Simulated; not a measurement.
Set up this calculation, as the native input.

```yaml
Task: band structure
Functional: LDA
Potentials_or_basis: all-electron LAPW, scalar-relativistic
Cutoff: 115 eV (chosen from the basis error)
Basis_error_allowed: 0.002 eV/atom
k_mesh: 6 × 6 × 6
Occupations: fermi-dirac, width 0.05 eV
Spin: no spin polarisation
```

The system is K2Se.

```xyz
3
Lattice="0.0000 3.8380 3.8380 3.8380 0.0000 3.8380 3.8380 3.8380 0.0000" Properties=species:S:1:pos:R:3 pbc="T T T"
Se    0.0000    0.0000    0.0000
K     5.7570    5.7570    5.7570
K     1.9190    1.9190    1.9190
```

These files were run (other wordings do the same):

input.yaml

```yaml
crystal:
  lattice:
    - [0.0, 3.838, 3.838]
    - [3.838, 0.0, 3.838]
    - [3.838, 3.838, 0.0]
  atoms:
    - { symbol: Se, position: [0.0, 0.0, 0.0] }
    - { symbol: K, position: [0.75, 0.75, 0.75] }
    - { symbol: K, position: [0.25, 0.25, 0.25] }
kpoints:
  mp_grid: { grid: [6, 6, 6] }
  band_path:
    path:
      - [0.0, 0.0, 0.0]
      - [0.5, 0.0, 0.5]
      - [0.5, 0.25, 0.75]
      - [0.375, 0.375, 0.75]
      - [0.0, 0.0, 0.0]
      - [0.5, 0.5, 0.5]
      - [0.625, 0.25, 0.625]
      - [0.5, 0.25, 0.75]
    npoints: 10
scf:
  occupations: { method: fermi_dirac, width: 0.05 }
hamiltonian:
  xc: lda
  pseudopotentials: { kind: all_electron, lapw: { basis_error: 0.002 } }
output:
  forces: true
  stress: true
  eigenvalues: true
```

Potentials or basis: all-electron LAPW, scalar-relativistic.

Command:

```bash
$ dft run input.yaml --threads 2 --pin off --max-ram 8192MiB --backend cpu --events-out ev --progress --plain --runs-dir out
```

It gave:

- Pressure: -1.5 GPa
- Band gap on the k mesh: 1.90 eV, indirect (least direct gap 2.04 eV)
- Band gap along the path: 1.90 eV, indirect (least direct gap 2.04 eV)

It took 6 s on 2 threads of Arm Neoverse V1, with other jobs on the host, peak memory 0.24 GiB.
